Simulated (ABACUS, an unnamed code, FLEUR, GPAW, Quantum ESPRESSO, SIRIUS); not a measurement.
# One calculation of NiI2, 7 ways

```xyz
3
Lattice="1.9460 1.1235 6.5447 -1.9460 1.1235 6.5447 0.0000 -2.2470 6.5447" Properties=species:S:1:pos:R:3 pbc="T T T"
I     0.0000    0.0000   14.7255
I     0.0000    0.0000    4.9085
Ni    0.0000    0.0000    0.0000
```

Alike in all runs: task single point; functional PBEsol; k mesh 8 × 8 × 8; occupations fermi-dirac, width 0.05 eV; collinear spin, ferromagnetic start; no spin-orbit coupling. Pressure is positive in compression and, in plane waves, holds the error of the finite cutoff.

```csv
program and potentials,plane-wave cutoff (eV),notes,pressure (GPa),net moment per atom (μB),largest force (eV/Å)
"FLEUR, all-electron, FLAPW",-,-,-,0.64,1.027
"ABACUS, PseudoDojo NC SR 0.4.1 PBEsol standard, plane waves",1333,10.67 valence electrons an atom on average,-3.33,0.64,1.007
"SIRIUS, PseudoDojo 0.4.1 PBEsol standard (scalar relativistic)",1333,10.67 valence electrons an atom on average,-3.33,0.64,1.008
"GPAW, PAW data sets generated for this functional",600,10 valence electrons an atom on average; this data set often lies off other programs,-3.13,0.64,0.991
"unnamed code, all-electron LAPW, scalar-relativistic",-,-,-3.42,0.64,1.023
"SIRIUS, all-electron FP-LAPW, apw+lo standard",-,-,-,0.63,0.967
"Quantum ESPRESSO, GBRV 1.5 PBEsol",612,10.67 valence electrons an atom on average,-3.57,0.63,1.021
```

Force on atom 1 (I), eV/Å:

| program and potentials | x | y | z |
| --- | --- | --- | --- |
| FLEUR, all-electron, FLAPW | 0.000 | 0.000 | -1.027 |
| ABACUS, PseudoDojo NC SR 0.4.1 PBEsol standard, plane waves | 0.000 | 0.000 | -1.007 |
| SIRIUS, PseudoDojo 0.4.1 PBEsol standard (scalar relativistic) | 0.000 | 0.000 | -1.008 |
| GPAW, PAW data sets generated for this functional | 0.000 | 0.000 | -0.991 |
| unnamed code, all-electron LAPW, scalar-relativistic | 0.000 | 0.000 | -1.023 |
| SIRIUS, all-electron FP-LAPW, apw+lo standard | 0.000 | 0.000 | -0.967 |
| Quantum ESPRESSO, GBRV 1.5 PBEsol | 0.000 | 0.000 | -1.021 |

The pressure spans -3.57 (Quantum ESPRESSO, GBRV 1.5 PBEsol) to -3.13 GPa (GPAW, PAW data sets generated for this functional), with all-electron results at -3.42. The net moment per atom spans 0.63 (SIRIUS, all-electron FP-LAPW, apw+lo standard) to 0.64 μB (GPAW, PAW data sets generated for this functional), with all-electron results at 0.63 to 0.64. The state is the one that the start led to, which needn't be the lowest. The atoms of the given cell lie far from their minimum at this level.

Differences between rows come from potentials, basis sets and numerical settings, since the functional is the same but for its coding. Runs on potential files found faulty are left out.

Wall-clock times with 3 atoms in the input: PBEsol single point in the unnamed code, 39 s on 4 threads. The hosts were shared, and the unnamed code was a development build. The version of Quantum ESPRESSO was 7.5.
